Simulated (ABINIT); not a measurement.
The system is Cu3N.

```xyz
4
Lattice="3.8070 0.0000 0.0000 0.0000 3.8070 0.0000 0.0000 0.0000 3.8070" Properties=species:S:1:pos:R:3 pbc="T T T"
Cu    0.0000    0.0000    1.9035
Cu    0.0000    1.9035    0.0000
Cu    1.9035    0.0000    0.0000
N     0.0000    0.0000    0.0000
```

- Program: ABINIT 10.8.3 (patched build)
- Task: single point
- Functional: PBE
- Potentials or basis: JTH PAW PBE v2.0
- Cutoff: 707 eV
- k mesh: 7 × 7 × 7
- Occupations: fermi-dirac, width 0.05 eV
- Spin: no spin polarisation

On this cell: pressure 2.0 GPa; largest force zero by symmetry; band gap on the k mesh 0.96 eV, indirect (least direct gap 1.34 eV).

The same run follows on a disturbed copy (atoms moved at random, drawn with an rms of 0.05 Å):

```
CELL_PARAMETERS angstrom
3.80700 0.00000 0.00000
0.00000 3.80700 0.00000
0.00000 0.00000 3.80700
ATOMIC_POSITIONS crystal
Cu 0.00492 0.00251 0.49695
Cu 0.99344 0.49812 0.00035
Cu 0.50022 0.00218 0.99329
N 0.99667 0.00218 0.01248
```

Task: What changes?

Result: The energy moves by +9.2 meV/atom; pressure 2.3 GPa; largest force 1.135 eV/Å; band gap on the k mesh 0.96 eV, indirect (least direct gap 1.34 eV).

Forces on the atoms (eV/Å):
```
Cu  -0.031 -0.031  1.060
Cu   0.048  0.332 -0.017
Cu  -0.249 -0.030  0.035
N    0.233 -0.270 -1.078
```

Stress tensor (GPa, compression positive):
```
 1.95  0.01  0.14
 0.01  2.00 -0.04
 0.14 -0.04  2.93
```

Caveats: an odd mesh through Γ misses points on the zone boundary, where band edges often lie.

Cost: of two timed runs behind this (PBE single point; inputs of 4 atoms), the shorter needed 95 s of wall time and the longer 12 min, on one thread of Arm Neoverse V2. Launch command: `abinit run.abi > log 2>&1`. The hosts were shared with other jobs, which can slow a run.
